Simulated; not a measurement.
A run of the program is set up as follows.

File input.yaml:

```yaml
crystal:
  lattice:
    - [0.0, 2.927, 2.927]
    - [2.927, 0.0, 2.927]
    - [2.927, 2.927, 0.0]
  atoms:
    - { symbol: La, position: [0.0, 0.0, 0.0] }
    - { symbol: S, position: [0.5, 0.5, 0.5] }
hamiltonian:
  xc: r2scan
  pseudopotentials: { kind: paw }
  dispersion: d4
kpoints:
  mp_grid: { grid: [8, 8, 8] }
scf:
  occupations: { method: fermi_dirac, width: 0.05 }
output:
  forces: true
  stress: true
  eigenvalues: true
relax:
  f_tol: 0.01
  max_steps: 40
  cell: { stress_tol: 0.05 }
```

Potentials or basis: built-in PAW.

Run with:

```console
$ dft run input.yaml --threads 2 --pin off --max-ram 5632MiB --backend cpu --events-out ev --progress --plain --runs-dir out
```

(1) Estimate the relaxed cell.

(2) What does it give for the relaxed volume?

(3) What does it give for the space group after relaxing (to 0.05 Å)?

(4) Estimate the band gap on the k mesh.

Answers

(1) a = 4.152 Å, b = 4.152 Å, c = 4.152 Å, α = 60.00°, β = 60.00°, γ = 60.00°.

(2) 25.31 Å³/atom.

(3) Fm-3m (No. 225).

(4) none (metal or under the smearing width).

Caveat: the magnetic or orbital state may not be the lowest; pairwise dispersion overbinds metals, which lowers pressure and volume; the PAW data sets come from PBE, with cores solved anew for the run's functional, which leaves a small shift of forces and pressure.

Cost: the r2SCAN+D4 cell relaxation behind this (2 atoms in its input) took 9.7 s of wall time on 2 threads of Arm Neoverse V1, with a peak memory of 0.48 GiB. The host was shared with other jobs. The program was a development build.
